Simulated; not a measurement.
Crystal: LaSi3Ir.

```
Ir La Si
1.0
    -2.13900    2.13900    4.91500
     2.13900   -2.13900    4.91500
     2.13900    2.13900   -4.91500
Ir La Si
1 1 3
Direct
  0.65530 0.65530 0.00000
  0.00000 0.00000 0.00000
  0.41120 0.41120 0.00000
  0.26150 0.76150 0.50000
  0.76150 0.26150 0.50000
```

| Item | Value |
| --- | --- |
| Program | unnamed code |
| Task | relaxation of cell and atoms |
| Functional | r2SCAN |
| Potentials or basis | built-in PAW |
| Cutoff | 500 eV (not typed: the program's choice for these potentials) |
| k mesh | 9 × 9 × 9 |
| Occupations | fermi-dirac, width 0.05 eV |
| Spin | no spin polarisation |
| Hubbard terms | Ir d U = 8 eV, La f U = 8 eV |

At the start: volume 17.99 Å³/atom.

Question: Where does the relaxation end?

Answer: It ends after 6 steps and the volume is 18.28 Å³/atom (+1.6 %); space group I4mm (No. 107, to 0.05 Å).

The path:
```
step  energy change (eV)  largest force (eV/Å)  volume (Å³)
   1              0.0000                0.1140        89.95
   2             -0.0083                0.1211        91.97
   3             -0.0107                0.0303        91.47
   4             -0.0108                0.0122        91.39
   5             -0.0108                0.0079        91.41
   6             -0.0111                0.0079        91.41
```

Final structure:
```
Ir La Si
1.0
    -2.15312    2.15312    4.92922
     2.15312   -2.15312    4.92922
     2.15312    2.15312   -4.92922
Ir La Si
1 1 3
Cartesian
  0.0000 0.0000 6.4664
  0.0000 0.0000 0.0096
  0.0000 0.0000 4.0450
  2.1531 0.0000 2.5745
  0.0000 2.1531 2.5745
```

Caveat: the magnetic or orbital state may not be the lowest; the plane-wave basis is chosen anew once the cell has moved, so the energies of steps on either side of that aren't comparable; U without spin polarisation on a metal has little footing; the PAW data sets come from PBE, with cores solved anew for the run's functional, which leaves a small shift of forces and pressure; the U is typed as a test and isn't derived for this compound.

The r2SCAN+U cell relaxation behind this (5 atoms in its input) took 2.5 min of wall time on 2 threads of Arm Neoverse V1, with a peak memory of 1 GiB. Command: `dft run input.yaml --threads 2 --pin off --max-ram 5632MiB --backend cpu --events-out ev --progress --plain --runs-dir out`. The host was shared with other jobs. The program was a development build.
